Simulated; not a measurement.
**TiO2: predicting SCF behaviour**

The cell (6 atoms) is TiO2 as a measured crystal structure (space group I4_1/amd). Source: COD entry 9008216; the sample's temperature and pressure aren't taken into account, and it need not be the stable phase.

```
Ti O
1.0
    -1.90200    1.90200    4.80700
     1.90200   -1.90200    4.80700
     1.90200    1.90200   -4.80700
Ti O
2 4
Direct
  0.00000 0.00000 0.00000
  0.75000 0.25000 0.50000
  0.20760 0.20760 0.00000
  0.95760 0.45760 0.50000
  0.54240 0.04240 0.50000
  0.79240 0.79240 0.00000
```

Site labels below count the atoms in this order, from 1.

Level of theory: DFT, PBE+U, PAW, plane waves, scalar-relativistic.

* Hubbard term (Dudarev form): U − J = 3.9 eV on Ti d, on Löwdin-orthonormalised all-electron atomic orbitals
* Plane-wave cutoff: 420 eV
* k-point mesh: 6×6×7 (Γ-centred)
* Occupations: Fermi–Dirac smearing, 0.02 eV
* Spin: collinear, starting moments Ti1 1.00, Ti2 1.00 μB

The starting density is a sum of atomic densities. β is the mixing step of the charge; the magnetisation has a step of its own, which the program sets unless it is named.

Only one magnetic start was run, with no search, so the state need not be the lowest.

The mesh has less symmetry than the lattice, which lowers the symmetry of the run.

Default run: converged in 15 iterations, non-magnetic, a gap of 2.58 eV on the k-mesh. The search for lower states is off, and runs that name a mixer don't switch to direct minimisation.

Question: Change to Methfessel–Paxton smearing, width 0.15 eV (limit 60 iterations). Does it converge, and to what?

Answer: Converged in 15 iterations: free energy unchanged, zero-width estimate unchanged.

Question: Outcome with linear mixing, β 0.3, no preconditioner (limit 60 iterations)?

Answer: Converged in 50 iterations: the same free energy.

Question: Outcome with Anderson, β 3.0, history 8 (limit 60 iterations)?

Answer: Input refused. invalid value for `scf.mixing.beta`: must be finite and in (0, 1]; got 3

Question: Change to linear mixing, β 0.2, Kerker (limit 60 iterations). Does it converge, and to what?

Answer: Not converged after 60 iterations. The residual is still falling at the end, but too slowly: by 5.4 decades in 60 iterations (from 5.9e+00 to 2.6e-05 eV); the run has run out of iterations.

Question: Change to Methfessel–Paxton smearing, width 0.5 eV (limit 60 iterations). Does it converge, and to what?

Answer: Converged in 15 iterations: free energy unchanged, zero-width estimate unchanged.

Question: Rank these settings by the iterations they needed, fewest first.
A. Broyden, β 0.4, magnetisation mixing 2.0
B. linear mixing, β 0.3, no preconditioner
C. default SCF settings
D. Broyden, β 0.5, preconditioner local Kerker

Answer: A (13), D (14), C (15), B (50).

Launched as:
```sh
dft run input.yaml --threads 2 --pin off --max-ram 5120MiB --backend cpu --events-out ev --progress --plain --runs-dir out
```

Machine: 2 threads of Arm Neoverse V2 (shared host).

Question: Estimate the wall time and peak memory of the default run on this machine.

Answer: 21 s, 0.65 GiB (15 iterations, 76 k-points after symmetry).
